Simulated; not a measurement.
# CrCuO2 (R-3m): the volume at zero pressure, part 4 of 4

Where does the pressure of CrCuO2 (R-3m) vanish?

DFT r²SCAN, scalar-relativistic, plane waves, PAW.

## (5) Volume adjusted, run 4

input.yaml reads:

```yaml
crystal:
  lattice:
    - [1.490825166, 0.8607283109, 5.670746606]
    - [-1.490825166, 0.8607283109, 5.670746606]
    - [0.0, -1.7214566218, 5.670746606]
  atoms:
    - { symbol: Cr, position: [0.5, 0.5, 0.5], spin: 2.69 }
    - { symbol: Cu, position: [0.0, 0.0, 0.0], spin: 0.05 }
    - { symbol: O, position: [0.1079630435, 0.1079630435, 0.1079630435] }
    - { symbol: O, position: [0.8920369565, 0.8920369565, 0.8920369565] }
basis:
  ecutwfc: 500
  ecutrho_ratio: 4
kpoints:
  mp_grid: { grid: [10, 10, 10] }
hamiltonian:
  xc: r2scan
scf:
  occupations: { method: gaussian, width: 0.05 }
output:
  forces: true
  stress: true
  eigenvalues: true
  populations: true
magnetization:
  spin_polarized: true
relax:
  f_tol: 0.01
  max_steps: 40
  cell: { stress_tol: 0.1, fix: [volume] }
```

Launch:

```
> dft run input.yaml --threads 4 --pin off --max-ram 10240MiB --backend cpu --events-out ev --progress --plain --runs-dir out
```

What it wrote:

```text
Warning: RAYON_NUM_THREADS=4 ignored (pool sized by the plan → 4); use --threads N
basis.fft_grid_basis auto: the FFT boxes are laid along the combinations [[1, 0, -1], [0, 1, -1], [0, 0, 1]] of the cell's own vectors, 2.982, 2.982 and 5.926 Å long. The dense box has 24×24×45 points. Along the cell's own vectors, as sized, it would have 45×45×45, 3.52 times as many. Of the 12 symmetry operations that the crystal satisfies within crystal.symmetry.tolerance (time reversal apart; of a slab, those that keep its plane) the dense box along the cell's own vectors carries 12, and the one as laid loses 8 of those. basis.fft_grid_basis: typed keeps the cell's own vectors: state it where this run's energies or levels are differenced outside the engine with another run's, or held beside a run that keeps those vectors.
Engine: dft, aarch64-unknown-linux-gnu
Pseudopotentials: kind: paw
Pseudopotential: Cr, paw, valence charge 14, recommended cutoff 500 eV (meta_gga), Cr.paw
Pseudopotential: Cu, paw, valence charge 19, recommended cutoff 500 eV (meta_gga), Cu.paw
Pseudopotential: O, paw, valence charge 6, recommended cutoff 500 eV (meta_gga), O.paw
Functional definition: r2SCAN
  parameter k0 = 0.174
  parameter k1 = 0.065
  parameter a1 = 4.9479
  exchange = r2scan_x(k0 = k0, k1 = k1, a1 = a1)
  correlation = r2scan_c
Crystal: 4 atoms, lattice volume = 43.660 Å³
Basis set: ecut = 500 eV, 1131 PW (Γ), FFT grids on a1−a3, a2−a3, a3, exchange–correlation on 96×96×180 points (64 copies of the dense FFT grid, shifted against one another)
Bands: 29, of which v1, the nominal top of the filled ones, is band 23 counted from 1 (22 counted from 0)
Symmetry: 12 space group operations
Space group: R-3m (ITA 166), of the structure as read, at distance tolerance 3.5e-5 Å
Magnetic group: BNS 166.97 (UNI 1327), of the structure as read, at distance tolerance 3.5e-5 Å
k-points: 116 of 1000
Non-local potential: Cr, projectors of the file, l = 0: 3, l = 1: 2, l = 2: 3, l = 3: 1
Non-local potential: Cu, projectors of the file, l = 0: 3, l = 1: 2, l = 2: 3, l = 3: 1
Non-local potential: O, projectors of the file, l = 0: 2, l = 1: 2, l = 2: 1
PAW form: soft (Blöchl's): semilocal exchange-correlation on the pseudo side does not see the compensation charge
PAW frozen core: Cr, regenerated for the run's functional (the file was generated under x = pbe(κ = 0.804, μ = 0.2195149727645171), c = pbe(β = 0.06672455060314922))
PAW frozen core: Cu, regenerated for the run's functional (the file was generated under x = pbe(κ = 0.804, μ = 0.2195149727645171), c = pbe(β = 0.06672455060314922))
PAW frozen core: O, regenerated for the run's functional (the file was generated under x = pbe(κ = 0.804, μ = 0.2195149727645171), c = pbe(β = 0.06672455060314922))
PAW one-centre angular grid: Cr, 590 points (default); XC on 160 Gauss nodes
PAW one-centre angular grid: Cu, 590 points (default); XC on 160 Gauss nodes
PAW one-centre angular grid: O, 302 points (default); XC on 160 Gauss nodes
Initial density: superposition of atomic densities (chi_scale 0.1, normalization cell, long waves kept (reshape's long-wave potential 0.31 eV rms))
Starting moments: Σ|m| = 2.74 μB on 2 of 4 sites
Initial wavefunctions: pseudopotential atomic-orbital guess
Functional: x = r2scan, c = r2scan; τ floored in thin density (d = 2e-4 eV/Å³)
SCF iter   1: F=—  HF=-11152.141192 eV  |F-HF|=—  |Δ(HF+E_count)|=         —  Δρ=5.41e-2 (↑5.00e-2 ↓5.41e-2)  dr2=1.72e0  dr2_τ=5.85e-2  dr2_m=5.76e-1  M=3.000 μB ∫|m|=3.041 μB  β_m=1.00  ethr=3.10e-3  ⟨swp⟩=4.6  Hψ=22663  notcnv=0
Mixer restart at iter 1: flushing history
preconditioner: auto → none  [insulator: Δε(μ)=0.618 eV  Ē_g=11.138 eV  σ=0.050 eV  W_gap=1.00  n_scr=16 (ndim 8)  ℏωp=30.3 eV  f_vac=0.000  D(μ)=0.00/eV (n_scr^D=0)  ε∞_Penn≈8.4]
SCF iter   2: F=—  HF=-11152.587901 eV  |F-HF|=—  |Δ(HF+E_count)|=   4.47e-1  Δρ=3.29e-2 (↑3.29e-2 ↓2.80e-2)  dr2=6.42e-1  dr2_τ=1.10e-2  dr2_m=1.89e-2  M=3.000 μB ∫|m|=3.034 μB  β_m=1.00  ethr=3.10e-3  ⟨swp⟩=2.0  Hψ=14777  notcnv=0  defer=303  κ⁻¹=1.0e0(r=1)
SCF iter   3: F=—  HF=-11152.632324 eV  |F-HF|=—  |Δ(HF+E_count)|=   4.44e-2  Δρ=1.63e-2 (↑1.63e-2 ↓1.51e-2)  dr2=1.36e-1  dr2_τ=5.68e-3  dr2_m=2.01e-3  M=3.000 μB ∫|m|=3.030 μB  β_m=1.00  ethr=1.43e-3  ⟨swp⟩=2.0  Hψ=11306  notcnv=0  defer=297  κ⁻¹=4.1e-2(r=2)
SCF iter   4: F=—  HF=-11152.828651 eV  |F-HF|=—  |Δ(HF+E_count)|=         —  Δρ=1.09e-2 (↑1.07e-2 ↓1.09e-2)  dr2=5.39e-2  dr2_τ=2.52e-3  dr2_m=2.47e-3  M=3.000 μB ∫|m|=3.056 μB  β_m=1.00  ethr=3.03e-4  ⟨swp⟩=2.1  Hψ=9922  notcnv=0  defer=297
Mixer restart at iter 4: flushing history
SCF iter   5: F=—  HF=-11152.881393 eV  |F-HF|=—  |Δ(HF+E_count)|=   5.27e-2  Δρ=7.02e-3 (↑7.02e-3 ↓6.97e-3)  dr2=2.30e-2  dr2_τ=1.24e-3  dr2_m=9.78e-5  M=3.000 μB ∫|m|=3.059 μB  β_m=1.00  ethr=1.20e-4  ⟨swp⟩=2.6  Hψ=12439  notcnv=0  defer=299  κ⁻¹=1.0e0(r=1)
SCF iter   6: F=—  HF=-11152.926472 eV  |F-HF|=—  |Δ(HF+E_count)|=   4.51e-2  Δρ=5.25e-3 (↑5.25e-3 ↓5.06e-3)  dr2=1.65e-2  dr2_τ=4.17e-4  dr2_m=2.29e-5  M=3.000 μB ∫|m|=3.059 μB  β_m=1.00  ethr=5.10e-5  ⟨swp⟩=2.0  Hψ=12925  notcnv=0  defer=299  κ⁻¹=4.7e-1(r=2)
SCF iter   7: F=—  HF=-11152.946261 eV  |F-HF|=—  |Δ(HF+E_count)|=   1.98e-2  Δρ=1.38e-3 (↑1.38e-3 ↓1.17e-3)  dr2=1.17e-3  dr2_τ=2.58e-5  dr2_m=8.99e-5  M=3.000 μB ∫|m|=3.055 μB  β_m=1.00  ethr=3.66e-5  ⟨swp⟩=2.0  Hψ=13825  notcnv=0  defer=299  κ⁻¹=1.9e-2(r=3)
SCF iter   8: F=—  HF=-11152.947290 eV  |F-HF|=—  |Δ(HF+E_count)|=   1.03e-3  Δρ=4.85e-4 (↑4.57e-4 ↓4.85e-4)  dr2=2.36e-4  dr2_τ=2.75e-6  dr2_m=3.84e-6  M=3.000 μB ∫|m|=3.051 μB  β_m=1.00  ethr=2.60e-6  ⟨swp⟩=2.1  Hψ=10314  notcnv=0  defer=299  κ⁻¹=3.2e-3(r=4)
SCF iter   9: F=—  HF=-11152.947220 eV  |F-HF|=—  |Δ(HF+E_count)|=   7.05e-5  Δρ=2.49e-4 (↑2.33e-4 ↓2.49e-4)  dr2=5.71e-5  dr2_τ=1.04e-6  dr2_m=5.47e-8  M=3.000 μB ∫|m|=3.051 μB  β_m=1.00  ethr=5.25e-7  ⟨swp⟩=1.0  Hψ=6728  notcnv=0  defer=299  κ⁻¹=5.8e-4(r=5)
SCF iter  10: F=—  HF=-11152.947218 eV  |F-HF|=—  |Δ(HF+E_count)|=   1.94e-6  Δρ=6.82e-5 (↑5.09e-5 ↓6.82e-5)  dr2=2.49e-6  dr2_τ=1.24e-7  dr2_m=2.08e-7  M=3.000 μB ∫|m|=3.050 μB  β_m=1.00  ethr=1.27e-7  ⟨swp⟩=2.1  Hψ=9838  notcnv=0  defer=299  κ⁻¹=5.2e-5(r=6)
SCF iter  11: F=—  HF=-11152.947221 eV  |F-HF|=—  |Δ(HF+E_count)|=   2.75e-6  Δρ=3.60e-5 (↑3.60e-5 ↓3.07e-5)  dr2=1.20e-6  dr2_τ=1.01e-8  dr2_m=8.37e-9  M=3.000 μB ∫|m|=3.050 μB  β_m=1.00  ethr=5.53e-9  ⟨swp⟩=2.0  Hψ=11583  notcnv=0  defer=299  κ⁻¹=3.6e-6(r=7)
SCF iter  12: F=—  HF=-11152.947221 eV  |F-HF|=—  |Δ(HF+E_count)|=   3.74e-7  Δρ=1.83e-5 (↑1.83e-5 ↓1.51e-5)  dr2=2.83e-7  dr2_τ=2.69e-9  dr2_m=3.66e-9  M=3.000 μB ∫|m|=3.050 μB  β_m=1.00  ethr=2.66e-9  ⟨swp⟩=1.0  Hψ=6728  notcnv=0  defer=299  κ⁻¹=7.5e-7(r=8)
SCF iter  13: F=—  HF=-11152.947221 eV  |F-HF|=—  |Δ(HF+E_count)|=   1.62e-7  Δρ=6.52e-6 (↑6.52e-6 ↓5.36e-6)  dr2=3.41e-8  dr2_τ=2.33e-10  dr2_m=2.90e-10  M=3.000 μB ∫|m|=3.050 μB  β_m=1.00  ethr=6.29e-10  ⟨swp⟩=2.2  Hψ=8562  notcnv=0  defer=299  κ⁻¹=4.5e-7(r=8)
SCF iter  14: F=-11152.947221 eV  HF=-11152.947221 eV  |F-HF|=4.09e-10  |Δ(HF+E_count)|=   2.90e-8  Δρ=3.30e-6 (↑3.30e-6 ↓2.61e-6)  dr2=1.08e-8  dr2_τ=4.75e-11  dr2_m=7.97e-11  M=3.000 μB ∫|m|=3.050 μB  ethr=7.58e-11  ⟨swp⟩=6.9  Hψ=23091  notcnv=0
SCF 1 converged in 14 iterations: F = -11152.947221 eV  dr2 = 1.08e-8
relax step   1: F+E_penalty+E_count = -11152.94722129 eV  Δ(F+E_penalty+E_count) = +0.000e0 eV  max|allowed force component| = 7.633e-3 eV/Å  Δτ_max = 0.0000 Å  P = -0.046 GPa  Ω = 43.660 Å³  fix = [volume]  reactions: volume -0.046 GPa  (14 SCF iters, dr2 threshold 1.00e-7 eV, accepted)
Initial density: handed on by an earlier stage of this run
Starting moments: Σ|m| = 2.74 μB on 2 of 4 sites; this step starts from the density that it was given
Initial wavefunctions: pseudopotential atomic-orbital guess (no wavefunctions were taken with the density)
iter 1 solved again at ethr=3.13e-8 eV; its pass at ethr=3.10e-3 eV (dr2=1.41e-5 eV) is discarded
SCF iter   1: F=—  HF=-11152.947224 eV  |F-HF|=—  |Δ(HF+E_count)|=         —  Δρ=5.94e-6 (↑5.94e-6 ↓3.74e-6)  dr2=3.09e-8  dr2_τ=2.98e-10  dr2_m=6.86e-10  M=3.000 μB ∫|m|=3.050 μB  β_m=1.00  ethr=3.13e-8  ⟨swp⟩=3.0  Hψ=41803  notcnv=0
preconditioner: auto → none  [insulator: Δε(μ)=1.718 eV  Ē_g=11.030 eV  σ=0.050 eV  W_gap=1.00  n_scr=16 (ndim 8)  ℏωp=30.3 eV  f_vac=0.015  D(μ)=0.00/eV (n_scr^D=0)  ε∞_Penn≈8.5]
SCF iter   2: F=—  HF=-11152.947221 eV  |F-HF|=—  |Δ(HF+E_count)|=   2.97e-6  Δρ=5.52e-6 (↑5.52e-6 ↓2.15e-6)  dr2=2.07e-8  dr2_τ=3.30e-10  dr2_m=1.64e-9  M=3.000 μB ∫|m|=3.050 μB  β_m=1.00  ethr=6.87e-11  ⟨swp⟩=2.0  Hψ=11487  notcnv=0  κ⁻¹=1.0e0(r=1)
SCF iter   3: F=—  HF=-11152.947221 eV  |F-HF|=—  |Δ(HF+E_count)|=  1.29e-10  Δρ=2.72e-6 (↑2.72e-6 ↓1.59e-6)  dr2=6.92e-9  dr2_τ=5.97e-11  dr2_m=1.90e-10  M=3.000 μB ∫|m|=3.050 μB  β_m=1.00  ethr=4.60e-11  ⟨swp⟩=1.5  Hψ=7161  notcnv=0  κ⁻¹=1.1e-2(r=2)
SCF iter   4: F=—  HF=-11152.947221 eV  |F-HF|=—  |Δ(HF+E_count)|=   1.40e-9  Δρ=1.51e-6 (↑1.51e-6 ↓1.03e-6)  dr2=2.04e-9  dr2_τ=8.05e-12  dr2_m=2.99e-11  M=3.000 μB ∫|m|=3.050 μB  β_m=1.00  ethr=1.54e-11  ⟨swp⟩=2.2  Hψ=10082  notcnv=0  κ⁻¹=1.0e-3(r=3)
SCF iter   5: F=—  HF=-11152.947221 eV  |F-HF|=—  |Δ(HF+E_count)|=  8.19e-10  Δρ=9.03e-7 (↑9.03e-7 ↓6.15e-7)  dr2=6.24e-10  dr2_τ=3.17e-12  dr2_m=1.25e-11  M=3.000 μB ∫|m|=3.050 μB  β_m=1.00  ethr=4.52e-12  ⟨swp⟩=1.5  Hψ=7292  notcnv=0  κ⁻¹=3.9e-4(r=4)
SCF iter   6: F=—  HF=-11152.947221 eV  |F-HF|=—  |Δ(HF+E_count)|=   1.51e-9  Δρ=3.72e-7 (↑3.72e-7 ↓2.51e-7)  dr2=8.44e-11  dr2_τ=2.52e-12  dr2_m=3.31e-12  M=3.000 μB ∫|m|=3.050 μB  β_m=1.00  ethr=1.39e-12  ⟨swp⟩=2.0  Hψ=11829  notcnv=0  κ⁻¹=3.2e-5(r=5)
SCF iter   7: F=-11152.947221 eV  HF=-11152.947221 eV  |F-HF|=2.55e-11  |Δ(HF+E_count)|=  1.76e-10  Δρ=1.21e-7 (↑1.21e-7 ↓1.07e-7)  dr2=1.76e-11  dr2_τ=2.78e-13  dr2_m=6.53e-13  M=3.000 μB ∫|m|=3.050 μB  ethr=1.00e-12  ⟨swp⟩=2.1  Hψ=19637  notcnv=0
SCF 2 converged in 7 iterations: F = -11152.947221 eV  dr2 = 1.76e-11
relax step   2: F+E_penalty+E_count = -11152.94722129 eV  Δ(F+E_penalty+E_count) = -5.604e-9 eV  max|allowed force component| = 7.620e-3 eV/Å  Δτ_max = 0.0000 Å  P = -0.046 GPa  Ω = 43.660 Å³  fix = [volume]  reactions: volume -0.046 GPa  stress off target by 9.34e-2 GPa on what of the cell is left free  SCF on the basis re-selected at this cell (its energy is not comparable with the rows above)  (7 SCF iters)
basis re-selected at this cell: Δ(F+E_penalty+E_count) = -5.604e-9 eV, ΔP = -0.000 GPa vs the last step (what re-selecting the basis moved, of the pressure what is left beyond the Pulay correction that the steps carried, after the strain that the cell walked since its last selection, with what the two solves' SCF thresholds leave and, on support functions, any second-order correction that the steps lacked; it is no measure of the basis error at this ecutwfc). This SCF's stress stands 9.34e-2 GPa from its target on what of the cell is left free (relax.cell.stress_tol is 1.00e-1 GPa) and its largest allowed force component is 7.62e-3 eV/Å (relax.f_tol is 1.00e-2 eV/Å): within both
SCF converged after 7 iterations
Stability not checked: this state was not tested for a lower state beside it, because the mixer in use, unlike msr1, does not test its closes by its own steps (another_mixer; see scf.mixing.algorithm and scf.lower_state_search)
Magnetization: 3.0000 μB (24.0000 up, 21.0000 down)
Absolute magnetization: 3.0521 μB (∫|ρ↑−ρ↓|, with the PAW one-centre terms)
Spin contamination: 0.0172 ħ² per cell (⟨S²⟩ above its minimum at these occupations)
Per-site moments (μB) at R_I (Å): [(2.4502250197103654, 0.8209449431158955), (0.0010613408736499955, 0.7576359398450558), (0.011391598060290593, 0.7576359398450558), (0.011391598060290742, 0.7576359398450565)]
Free energy (F): -11152.947221 eV
Harris-Foulkes:  -11152.947221 eV  (|F-HF|=2.55e-11)
Internal energy: -11152.947221 eV  (E = F + TS)
E sigma→0 (E₀):  -11152.947221 eV
Fermi energy:    12.307130 eV
--- Per-component energies (eV) ---
  E_band       = -722.599061
  E_kinetic    = 992.724391
  E_local      = -6919.858465  (includes V_loc(G=0)·N_el)
  E_nonlocal   = 577.303033
  E_hartree    = 2971.720072
  E_xc         = -365.637059
  E_vxc        = -531.249931  (∫ρ·V_xc dr)
  E_paw        = -3206.133504  (= ΣΔE_a)
  E_vpaw       = -819.214248  (= ΣTr[D̂ρ^β])
  E_aug_tail   = 0.002229  (compensation charges beyond the density's cutoff)
  E_vtau       = 34.253700  (kinetic-family band-sum trace: ∫τ·v_τ [+ j·A + Jᵃ·Aᵃ] dr)
  E_ewald      = -5202.430601
  E_core_change = -0.637317  (= ΣΔE_core)
  E_smearing   = -0.000000  (= −TS)
  E_closure    = 0.000000  (closes the sum)
  Σ components = -11152.947221   (vs F -11152.947221, Δ=0.00e0)
--- Forces (eV/Å), atoms counted from 1 ---
  atom   1  Cr     0.00000000     0.00000000    -0.00000000
  atom   2  Cu    -0.00000000     0.00000000    -0.00000000
  atom   3  O      0.00000000    -0.00000000     0.00761989
  atom   4  O      0.00000000     0.00000000    -0.00761989
  max |Σ_I F_I| component: 8.67e-19 eV/Å
--- Stress (GPa, compression-positive) ---
        0.000768       0.000000       0.000000
        0.000000       0.000768      -0.000000
        0.000000      -0.000000      -0.139366
  P = ⅓ Tr σ = -0.0459 GPa (-0.459 kbar)
--- Band table (eV; the first three rows and the last of 232) ---
  k-point 0 ↑: bands = ["-104.0926", "-64.3809", "-60.0817", "-59.8573", "-59.8573", "-34.5919", "-34.5106", "-34.5106", "-9.8040", "-8.3153", "3.1122", "5.5860", "5.5860", "7.4223", "7.7527", "8.5973", "8.5973", "9.4430", "9.4430", "9.5915", "9.5915", "10.1121", "10.1121", "10.3613", "14.1397", "14.9302", "14.9302", "18.7425", "20.7569"]
  k-point 1 ↑: bands = ["-104.0925", "-64.3791", "-60.0816", "-59.8584", "-59.8576", "-34.5888", "-34.5279", "-34.5144", "-9.7072", "-8.3278", "3.2572", "5.3339", "5.6637", "7.5035", "7.6654", "8.2897", "8.3878", "9.4734", "9.5303", "9.6176", "9.6258", "10.2029", "10.3049", "10.3958", "14.2658", "14.6825", "14.8798", "19.2020", "21.0041"]
  k-point 2 ↑: bands = ["-104.0923", "-64.3743", "-60.0813", "-59.8613", "-59.8583", "-34.5811", "-34.5725", "-34.5243", "-9.4451", "-8.3630", "3.6518", "4.9252", "5.8670", "6.6122", "7.7637", "7.8328", "8.5664", "9.4527", "9.6407", "9.6862", "9.7358", "10.3029", "10.5309", "10.6114", "14.1491", "14.6584", "14.7765", "20.1835", "21.5842"]
  k-point 115 ↓: bands = ["-104.0967", "-60.7154", "-60.0837", "-59.8615", "-59.8615", "-30.8244", "-30.8244", "-30.8065", "-9.5884", "-8.4453", "4.7562", "5.7271", "6.2269", "6.2269", "7.9174", "7.9750", "7.9750", "9.5190", "9.5190", "10.5164", "10.5164", "14.1721", "14.1721", "15.0203", "15.3254", "16.1986", "16.1986", "17.9698", "21.5441"]
--- Relaxed structure (1 steps of the walk, 1 accepted, 1 SCFs on fresh bases) ---
  F+E_penalty+E_count = -11152.94722129 eV   max|allowed force component| = 7.620e-3 eV/Å   (the final SCF, on the basis selected at the relaxed cell)
  cell:  # Å, volume = 43.6601 Å³
    - [1.4908251659958702, 0.8607283109023843, 5.670746606]
    - [-1.4908251659958702, 0.8607283109023843, 5.670746606]
    - [0.0, -1.7214566218047687, 5.670746606]
  atoms:
    - { symbol: Cr, position: [0.49999999999999983, 0.49999999999999983, 0.49999999999999983] }
    - { symbol: Cu, position: [0.0, 0.0, 0.0] }
    - { symbol: O, position: [0.10796304349999997, 0.10796304349999997, 0.10796304349999997] }
    - { symbol: O, position: [0.8920369564999998, 0.8920369564999998, 0.8920369564999998] }
--- Löwdin populations: 4 sites ---
  site symbol       q [e]    m [muB]
     0     Cr     12.7083     2.8564
     1     Cu     18.4092     0.0408
     2      O      6.8453     0.0262
     3      O      6.8453     0.0262
  spilling = 0.004264 (of n_electrons = 45.000000)
```

Run time: 22 s. Hardware: 4 threads of Arm Neoverse V2, shared host; peak memory 0.71 GiB.

Relaxation path:

```
step  energy from step 1 (meV/atom)  largest force component (eV/Å)  pressure (GPa)  volume (Å³/atom)
   1                            0.0                           0.008           -0.05            10.915
   2                            0.0                           0.008           -0.05            10.915
```

Step 1 is the start. Step 2 repeats the geometry before it on a plane-wave basis chosen anew for the final cell, which leaves the energy as it was.

In short: volume 10.915 Å³/atom, pressure -0.05 GPa, mesh gap 1.72 eV, moments in the atoms' spheres Cr 2.45 μB.

## (6) The runs together

```csv
run,functional,volume (Å³/atom),pressure (GPa),energy from the first of its functional (meV/atom),k mesh
1,PBE,11.207,0.02,0.0,8×8×8
2,r2SCAN,11.207,-4.22,0.0,10×10×10
3,r2SCAN,10.892,0.36,-3.9,10×10×10
4,r2SCAN,10.915,-0.05,-3.9,10×10×10
```

The functional changes along the chain: a cheaper one finds the volume first.

## (7) Outcome

What follows sums up all 4 parts. Changes of volume or cell count from the first structure of part 1.

| quantity | value |
| --- | --- |
| volume | 10.915 Å³/atom |
| pressure | -0.05 GPa |
| conventional cell | a = 2.982 Å, b = 2.982 Å, c = 17.012 Å, α = 90.00°, β = 90.00°, γ = 120.00° |
| gap on the mesh | 1.72 eV |
| moments in the spheres | Cr 2.45 μB |

**Reading.** The volume went from 10.91 to 10.92 Å³/atom (+0.0 %), where 0.05 GPa is left. Only the order of the starting moments is followed; others weren't tried in this session.

These are semilocal Kohn-Sham gaps, which aren't the measured quantity. Such gaps usually fall short of the measured ones.
